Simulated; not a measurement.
## CrPdO2 (R-3m): total moment held at 0.93 μB

Level of theory: DFT, PBE, all-electron LAPW, scalar-relativistic.

Command: `dft run input.yaml --threads 2 --pin off --max-ram 6144MiB --backend cpu --events-out ev --progress --plain --runs-dir out`

```yaml
crystal:
  lattice:
    - [1.4720562901, 0.8498920953, 6.0193976397]
    - [-1.4720562901, 0.8498920953, 6.0193976397]
    - [0.0, -1.6997841907, 6.0193976397]
  atoms:
    - { symbol: Cr, position: [0.5, 0.5, 0.5], spin: 0.93 }
    - { symbol: Pd, position: [0.0, 0.0, 0.0] }
    - { symbol: O, position: [0.88867409, 0.88867409, 0.88867409] }
    - { symbol: O, position: [0.11132591, 0.11132591, 0.11132591] }
magnetization:
  spin_polarized: true
  initial_magnetization: 0.93
  spin_locking: { lock_magnetization: hard }
kpoints:
  mp_grid: { grid: [10, 10, 10] }
scf:
  occupations: { method: fermi_dirac, width: 0.05 }
  lower_state_search: "off"
hamiltonian:
  xc: pbe
  pseudopotentials: { kind: all_electron, lapw: { basis_error: 0.001 } }
output:
  forces: true
  stress: true
  eigenvalues: false
```

Output:

```
settings of this run that can trade accuracy for cost: output.eigenvalues: false. Do not mix this run's numbers with those of runs without the same settings; the input reference describes each key
LAPW: plane waves up to 10.503 Å⁻¹, error target 1.0e-3 eV per atom; small_component_spin mean_spin; O in spheres of 0.895 Å, 8 of its electrons in bands, Dirac shells []; Cr in spheres of 1.077 Å, 20 of its electrons in bands, Dirac shells []; Pd in spheres of 1.115 Å, 34 of its electrons in bands, Dirac shells [] (how accurate: hamiltonian.pseudopotentials.lapw.basis_error, Limitations)
Engine: dft
Pseudopotentials: kind: all_electron
Pseudopotential: Cr, LAPW, valence charge 20, lapw/all_electron/scalar/gaussian/Cr, Koelling and Harmon's equation, gaussian nucleus
Pseudopotential: Pd, LAPW, valence charge 34, lapw/all_electron/scalar/gaussian/Pd, Koelling and Harmon's equation, gaussian nucleus
Pseudopotential: O, LAPW, valence charge 8, lapw/all_electron/scalar/gaussian/O, Koelling and Harmon's equation, gaussian nucleus
Functional definition: PBE
  parameter kappa = 0.804
  parameter beta = 0.06672455060314922
  exchange = pbe_x(kappa = kappa, mu = beta*pi^2/3)
  correlation = pbe_c(beta = beta)
Crystal: 4 atoms, lattice volume = 45.185 Å³
Basis set: ecut = 420.303192606699 eV, 885 PW (Γ), FFT grids on a1−a3, a2−a3, a3, exchange–correlation at level 2
Bands: 43, of which v1, the nominal top of the filled ones, is band 35 counted from 1 (34 counted from 0)
Symmetry: 12 space group operations
Space group: R-3m (ITA 166), of the structure as read, at distance tolerance 3.6e-5 Å
Magnetic group: BNS 166.97 (UNI 1327), of the structure as read, at distance tolerance 3.6e-5 Å
k-points: 116 of 1000
Non-local potential: Cr, projectors of the file, none
Non-local potential: Pd, projectors of the file, none
Non-local potential: O, projectors of the file, none
Initial density: superposition of atomic densities (chi_scale 0.1, normalization cell, long waves kept (reshape's long-wave potential 0.23 eV rms))
Starting moments: Σ|m| = 0.93 μB on 1 of 4 sites
Initial wavefunctions: plane waves of lowest kinetic energy (no species holds an atomic orbital)
Functional: x = pbe(κ = 0.804, μ = 0.2195149727645171), c = pbe(β = 0.06672455060314922)
iter 1 solved again at ethr=3.57e-2 eV; its pass at ethr=1.00e-1 eV (dr2=2.50e1 eV) is discarded
SCF iter   1: F=—  HF=-170006.955506 eV  |F-HF|=—  |Δ(HF+E_count)|=         —  Δρ=9.21e-2 (↑9.10e-2 ↓9.21e-2)  dr2=2.50e1  dr2_m=1.86e-2  M=0.930 μB ∫|m|=1.100 μB  β_m=0.30  ethr=3.57e-2  ⟨swp⟩=2.0  Hψ=57200  notcnv=0
preconditioner: auto → Kerker (q_TF=auto, 2.935 Å⁻¹)  [metal: Δε(μ)=0.007 eV  Ē_g=12.189 eV  σ=0.050 eV  W_gap=0.03  n_scr=22 (ndim 8)  ℏωp=29.2 eV  f_vac=0.047  D(μ)=5.00/eV (n_scr^D=68)]
spin=Collinear: Kerker preconditioning applied to the charge; magnetization (m = ρ↑ − ρ↓) channel mixes plain (no charge-response kernel on spin).
SCF iter   2: F=—  HF=-169999.608169 eV  |F-HF|=—  |Δ(HF+E_count)|=    7.35e0  Δρ=4.00e-2 (↑3.25e-2 ↓4.00e-2)  dr2=2.79e0  dr2_m=9.97e-3  M=0.930 μB ∫|m|=1.094 μB  β_m=0.31  ethr=3.57e-2  ⟨swp⟩=2.0  Hψ=28081  notcnv=0
SCF iter   3: F=—  HF=-170000.505852 eV  |F-HF|=—  |Δ(HF+E_count)|=   8.98e-1  Δρ=8.61e-2 (↑8.61e-2 ↓6.34e-2)  dr2=4.58e1  dr2_m=6.19e-2  M=0.930 μB ∫|m|=1.527 μB  β_m=0.21  ethr=3.98e-3  ⟨swp⟩=2.0  Hψ=30458  notcnv=0  recentre
SCF iter   4: F=—  HF=-169999.087148 eV  |F-HF|=—  |Δ(HF+E_count)|=    1.42e0  Δρ=2.24e-2 (↑1.70e-2 ↓2.24e-2)  dr2=9.88e-1  dr2_m=1.54e-2  M=0.930 μB ∫|m|=1.241 μB  β_m=0.48  ethr=3.98e-3  ⟨swp⟩=2.0  Hψ=28072  notcnv=0
SCF iter   5: F=—  HF=-169999.086359 eV  |F-HF|=—  |Δ(HF+E_count)|=         —  Δρ=2.98e-2 (↑2.98e-2 ↓8.45e-3)  dr2=3.20e0  dr2_m=6.07e-2  M=0.930 μB ∫|m|=1.885 μB  β_m=0.51  ethr=1.41e-3  ⟨swp⟩=2.1  Hψ=30616  notcnv=0
the basis was enlarged: its passes take 1.7 MiB over the memory plan, 2 of 2 planned eigensolver slots
SCF iter   6: F=—  HF=-169998.995230 eV  |F-HF|=—  |Δ(HF+E_count)|=   9.11e-2  Δρ=2.24e-2 (↑2.24e-2 ↓9.42e-3)  dr2=1.66e0  dr2_m=2.25e-2  M=0.930 μB ∫|m|=2.267 μB  β_m=0.80  ethr=1.41e-3  ⟨swp⟩=2.0  Hψ=28073  notcnv=0
SCF iter   7: F=—  HF=-169998.900558 eV  |F-HF|=—  |Δ(HF+E_count)|=   9.47e-2  Δρ=6.06e-3 (↑5.50e-3 ↓6.06e-3)  dr2=2.75e-1  dr2_m=5.55e-4  M=0.930 μB ∫|m|=2.194 μB  β_m=0.73  ethr=1.41e-3  ⟨swp⟩=2.0  Hψ=27596  notcnv=0
SCF iter   8: F=—  HF=-169998.894545 eV  |F-HF|=—  |Δ(HF+E_count)|=   6.01e-3  Δρ=4.32e-3 (↑3.62e-3 ↓4.32e-3)  dr2=1.25e-1  dr2_m=3.81e-4  M=0.930 μB ∫|m|=2.129 μB  β_m=0.63  ethr=3.92e-4  ⟨swp⟩=2.0  Hψ=28709  notcnv=0
SCF iter   9: F=—  HF=-169998.897833 eV  |F-HF|=—  |Δ(HF+E_count)|=   3.29e-3  Δρ=3.69e-3 (↑3.69e-3 ↓3.03e-3)  dr2=9.88e-2  dr2_m=1.94e-4  M=0.930 μB ∫|m|=2.063 μB  β_m=0.52  ethr=1.79e-4  ⟨swp⟩=2.0  Hψ=28501  notcnv=0
iter 10 solved again at ethr=2.57e-6 eV; its pass at ethr=1.41e-4 eV (dr2=1.80e-3 eV) is discarded
SCF iter  10: F=—  HF=-169998.896040 eV  |F-HF|=—  |Δ(HF+E_count)|=   1.79e-3  Δρ=8.33e-4 (↑7.22e-4 ↓8.33e-4)  dr2=1.80e-3  dr2_m=1.26e-4  M=0.930 μB ∫|m|=1.953 μB  β_m=0.76  ethr=2.57e-6  ⟨swp⟩=2.0  Hψ=47424  notcnv=0
SCF iter  11: F=—  HF=-169998.897726 eV  |F-HF|=—  |Δ(HF+E_count)|=   1.69e-3  Δρ=6.44e-4 (↑6.44e-4 ↓4.67e-4)  dr2=5.31e-4  dr2_m=2.27e-5  M=0.930 μB ∫|m|=1.887 μB  β_m=0.61  ethr=2.57e-6  ⟨swp⟩=3.0  Hψ=30133  notcnv=0
SCF iter  12: F=—  HF=-169998.897171 eV  |F-HF|=—  |Δ(HF+E_count)|=   5.54e-4  Δρ=5.34e-4 (↑5.34e-4 ↓2.51e-4)  dr2=1.10e-3  dr2_m=1.19e-5  M=0.930 μB ∫|m|=1.898 μB  β_m=0.51  ethr=7.58e-7  ⟨swp⟩=2.5  Hψ=29664  notcnv=0
SCF iter  13: F=—  HF=-169998.897123 eV  |F-HF|=—  |Δ(HF+E_count)|=   4.83e-5  Δρ=1.04e-4 (↑1.04e-4 ↓8.80e-5)  dr2=3.10e-5  dr2_m=2.03e-6  M=0.930 μB ∫|m|=1.900 μB  β_m=0.59  ethr=7.58e-7  ⟨swp⟩=2.0  Hψ=29444  notcnv=0
SCF iter  14: F=—  HF=-169998.897158 eV  |F-HF|=—  |Δ(HF+E_count)|=   3.56e-5  Δρ=1.12e-4 (↑1.12e-4 ↓9.17e-5)  dr2=7.64e-5  dr2_m=1.16e-6  M=0.930 μB ∫|m|=1.896 μB  β_m=0.59  ethr=4.43e-8  ⟨swp⟩=2.1  Hψ=29471  notcnv=0
SCF iter  15: F=—  HF=-169998.897181 eV  |F-HF|=—  |Δ(HF+E_count)|=   2.24e-5  Δρ=1.60e-4 (↑1.60e-4 ↓1.08e-4)  dr2=5.09e-5  dr2_m=5.56e-7  M=0.930 μB ∫|m|=1.899 μB  β_m=0.46  ethr=4.43e-8  ⟨swp⟩=2.2  Hψ=29500  notcnv=0
SCF iter  16: F=—  HF=-169998.897175 eV  |F-HF|=—  |Δ(HF+E_count)|=   5.41e-6  Δρ=3.55e-5 (↑3.55e-5 ↓2.25e-5)  dr2=3.42e-6  dr2_m=1.83e-7  M=0.930 μB ∫|m|=1.898 μB  β_m=0.53  ethr=4.43e-8  ⟨swp⟩=2.0  Hψ=29444  notcnv=0
SCF iter  17: F=—  HF=-169998.897177 eV  |F-HF|=—  |Δ(HF+E_count)|=   1.43e-6  Δρ=2.11e-5 (↑2.11e-5 ↓1.48e-5)  dr2=1.19e-6  dr2_m=5.09e-8  M=0.930 μB ∫|m|=1.898 μB  β_m=0.77  ethr=4.89e-9  ⟨swp⟩=2.4  Hψ=29558  notcnv=0
SCF iter  18: F=—  HF=-169998.897177 eV  |F-HF|=—  |Δ(HF+E_count)|=   1.99e-7  Δρ=1.35e-5 (↑1.35e-5 ↓6.86e-6)  dr2=1.02e-6  dr2_m=5.99e-9  M=0.930 μB ∫|m|=1.897 μB  β_m=0.61  ethr=1.70e-9  ⟨swp⟩=2.5  Hψ=29604  notcnv=0
SCF iter  19: F=-169998.897177 eV  HF=-169998.897177 eV  |F-HF|=1.54e-8  |Δ(HF+E_count)|=   7.51e-8  Δρ=2.07e-6 (↑2.07e-6 ↓1.48e-6)  dr2=1.46e-8  dr2_m=3.09e-10  M=0.930 μB ∫|m|=1.897 μB  ethr=1.45e-9  ⟨swp⟩=2.0  Hψ=29443  notcnv=0
SCF 1 converged in 19 iterations: F = -169998.897177 eV  dr2 = 1.46e-8
SCF converged after 19 iterations
Stability checked in part: among states of this total moment the steps that led to this state did not find it unstable. No probe was made; neither looks for a lower state of another moment (fixed_total_moment; see scf.lower_state_search)
Magnetization: 0.9300 μB (35.4650 up, 34.5350 down)
Absolute magnetization: 1.8974 μB (∫|ρ↑−ρ↓|)
Spin contamination: 0.3765 ħ² per cell (⟨S²⟩ above its minimum at these occupations)
Per-site moments (μB) at R_I (Å): [(1.3007530631927349, 1.0766406295578979), (-0.3703090017290762, 1.115190563506971), (-0.04317537035125829, 0.8951541662109214), (-0.04317537035125829, 0.8951541662109214)]
Free energy (F): -169998.897177 eV
Harris-Foulkes:  -169998.897177 eV  (|F-HF|=1.54e-8)
Internal energy: -169998.847428 eV  (E = F + TS)
E sigma→0 (E₀):  -169998.872303 eV
Entropy (-TS):   -0.049749 eV (-12.437 meV/atom)
Fermi energy:    14.714207 (↑ 14.301197, ↓ 15.127217) eV
--- Per-component energies (eV) ---
  E_band       = -11736.378196
  E_kinetic    = 176313.872745
  E_xc         = -5714.853736
  E_electrostatic = -340597.866436  (all electrons and nuclei)
  E_smearing   = -0.049749  (= −TS)
  E_closure    = 0.000000  (closes the sum)
  E_atoms      = -169971.012320  (free atoms, spherical and without spin; not in F)
  Σ components = -169998.897177   (vs F -169998.897177, Δ=0.00e0)
  Basis errors (estimates in eV, not in F): energy 4.3e-4 per atom: plane waves 3.8e-4 (2.2e-4 summed), levels above the bands 6.8e-94, relativity 5.7e-8, radial functions 5.1e-5, core shells 1.2e-6; eigenvalues (radial functions only) 1.0e-5; not estimated: angular momenta, meshes, grids; target (lapw.basis_error) 1.0e-3; muffin-tin radii O 0.895 Å, Cr 1.077 Å, Pd 1.115 Å
--- Forces (eV/Å), atoms counted from 1 ---
  atom   1  Cr    -0.00000000     0.00000000    -0.00000000
  atom   2  Pd     0.00000000     0.00000000     0.00000000
  atom   3  O      0.00000000     0.00000000    -0.26019446
  atom   4  O     -0.00000000    -0.00000000     0.26019446
  max |Σ_I F_I| component: 2.78e-29 eV/Å
--- Stress (GPa, compression-positive) ---
       -5.874980       0.000000       0.000000
        0.000000      -5.874980      -0.000000
        0.000000      -0.000000       9.194280
  P = ⅓ Tr σ = -0.8519 GPa (-8.519 kbar)
settings of this run that can trade accuracy for cost: output.eigenvalues: false. Do not mix this run's numbers with those of runs without the same settings; the input reference describes each key
```

Site moments (μB): Cr1 1.30, Pd2 -0.37, O3 -0.04, O4 -0.04. Cell moment 0.93 μB.

The magnetic group in the log treats spin as a scalar label, without spin–orbit coupling.

The runs typed with the search for lower states off end where their start leads. These are results for the start and cell typed. The real compound can order otherwise, in a larger cell, or not at all, since semilocal functionals at zero temperature often overstate magnetism.

It took 2.2 min on 2 threads of Arm Neoverse V2, on a shared host, peak memory 1.5 GiB.
